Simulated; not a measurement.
**Mo3Se4: field gradients at two levels of theory**

Cell: a structure deposited in the COD, ions relaxed with PBE at fixed cell.

Space group R-3:H (No. 148); a = 9.5450, c = 11.2100 Å, γ = 120.00°.

| site | Wyckoff | site symmetry | x | y | z |
| --- | --- | --- | --- | --- | --- |
| Mo | 18f | 1 | 0.8288 | 0.8484 | 0.3944 |
| Se7 | 18f | 1 | 0.9615 | 0.6705 | 0.4181 |
| Se13 | 6c | 3. | 0.0000 | 0.0000 | 0.2138 |

One atom of each set is listed; the run and its k-mesh use a cell of 14 atoms with edges of 6.66, 6.66, 6.66 Å.

First run. Computed with an electronic-structure code: DFT, PBE, plane waves and PAW, scalar-relativistic, 420 eV cutoff, Γ-centred 6×6×6 k-points, Fermi–Dirac smearing 0.05 eV.

```tsv
site	V_zz (10²¹ V/m²)	η
Mo	3.54	0.66
Se7	-8.81	0.74
Se13	-3.37	0.00
```

Second run. The same atoms and settings, except that the functional is LDA.

Task: What does the second run give?

Result: 

```csv
site,V_zz,η,change of V_zz
Mo,3.65,0.70,+0.11
Se7,-8.52,0.75,+0.29
Se13,-3.31,0.00,+0.06
```

The largest change of V_zz is on Se7, from -8.81 to -8.52. In per cent, |V_zz| changes by +3 on Mo, -3 to -2 on Se (all sites that start above 2).

With no gap above 0.1 eV, as in a metal, the gradients can converge slowly in k. Without spin–orbit coupling (the program notes it for Mo) the gradients can shift by some per cent, and by up to a factor of two, as the program warns.
For the second run: At this cell the LDA pressure is -5 GPa, so with LDA the cell would shrink if it were relaxed. The largest force is 0.5 eV/Å, so the atoms aren't at the calculated equilibrium and relaxing them would move these values.

Of two timed runs behind this (inputs of 14 atoms), the shorter needed 28 s of wall time and the longer 74 s, on 4 threads of Intel Xeon Platinum 8259CL (Skylake/Cascade Lake). Launch command: `dft run input.yaml --threads 4 --pin off --max-ram 8192MiB --backend cpu --events-out ev --progress --plain --runs-dir out`. The hosts were shared, and the program was a development build.
